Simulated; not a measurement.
This run on Sc2C needs a look.

The input input.yaml:

```yaml
crystal:
  lattice:
    - [3.3328371529, 0.0, 0.0]
    - [-1.6664185764, 2.8863216411, 0.0]
    - [0.0, 0.0, 5.64986816]
  atoms:
    - { symbol: Sc, position: [0.326986, 0.6591, 0.288609] }
    - { symbol: Sc, position: [0.671624, 0.32439, 0.702545] }
    - { symbol: C, position: [-0.034989, -0.011175, 0.484156] }
hamiltonian:
  xc: { name: BHLYP }
  pseudopotentials: { kind: paw, accuracy: stringent }
  dispersion: d4
kpoints:
  mp_grid: { grid: [5, 5, 3] }
scf:
  occupations: { method: methfessel_paxton, width: 0.1 }
  max_iter: 60
output:
  forces: true
  stress: true
  eigenvalues: true
  efg: {}
magnetization:
  spin_polarized: true
  initial_magnetization: 40
```

Potentials or basis: SSSP precision PAW.

The run is started by

```bash
$ dft run input.yaml --threads 2 --pin off --max-ram 5120MiB --backend cpu --events-out ev --progress --plain --runs-dir out
```

Output:

```text
Warning: The stringent table, which hamiltonian.pseudopotentials names, holds the potential of the library's standard table for Sc, C (one content_sha256, or a second file that the publisher made of the same generator input, which states another). The run takes no other species from the library, so that hamiltonian.pseudopotentials.accuracy: standard would change no potential of it. The deck needs no change, but a comparison with a run at hamiltonian.pseudopotentials.accuracy: standard does not test the potential of Sc, C. With hamiltonian.pseudopotentials.accuracy and source left out a run reads another potential of Sc, C, from this project's own files. To test it, run on another potential, such as that of hamiltonian.pseudopotentials: {kind: paw}
Warning: output.stress: scf.convergence.dr2_threshold = 1e-7 eV (the SCF's general default) is looser than the 3e-10 eV advised for a printed stress (1e-10 eV for each atom of the cell: 3). What an SCF threshold leaves in a stress goes as its square root, and in the free energy as the threshold itself, and one threshold admits the most on a small cell: of the crystals measured, under no hybrid functional and no lock of the moments, on runs that ended without the residual-converged pass, on stresses that held no estimate of that error, the worst erred by over 100 MPa in a component at 1e-7 eV an atom and by under 5 at 1e-10. Set scf.convergence.dr2_threshold to 3e-10 eV or tighter. The threshold is an SCF's pass mark: one that does not reach it within its budget of iterations ends unconverged, or closes short of it on a stop that the run arms, and scf.convergence.dr2_threshold's page says what that costs each kind of run
Warning: output.stress: scf.exx.energy_threshold = 1e-6 eV is looser than the 3e-8 eV advised for a stress under a hybrid functional (1e-8 eV for each atom of the cell: 3). Every SCF of the exchange loop can meet its threshold on dr2 while the loop round them stops early: no threshold on dr2 bounds what that leaves in the stress. Set scf.exx.energy_threshold to 3e-8 eV or tighter. The threshold is the loop's pass mark: a loop that does not reach it within its budget of cycles ends unconverged, and scf.exx.energy_threshold's page has the law
[... 53 lines left out ...]
SCF 1 converged in 20 iterations: F = -4537.453495 eV  dr2 = 1.65e-8
  greatest PAW one-centre occupation: 0.992 electrons in one spin orbital (limit 2), on the Sc atom at site 0 (counted from 0), in its partial waves of l = 0
the exchange loop starts from a state that holds at most 0.1 of the starting moments in size: the semilocal warm-up ended with an absolute magnetisation of 5.3e-4 μB, where they sum to 40 μB in size (3 sites). The loop is not seeded from them.
```

Task: How did it end, and where is the flaw?

Result: The calculation hadn't finished when its time ran out. The input holds a flaw that was put in on purpose: an impossible spin (magnetization = spin_polarized True, initial_magnetization 40).

Run time: the run behind this (3 atoms in its input) was stopped at its time limit after 4.2 min of wall time on 2 threads of Arm Neoverse V1, with a peak memory of 2.7 GiB. The host was shared, and the program was a development build.
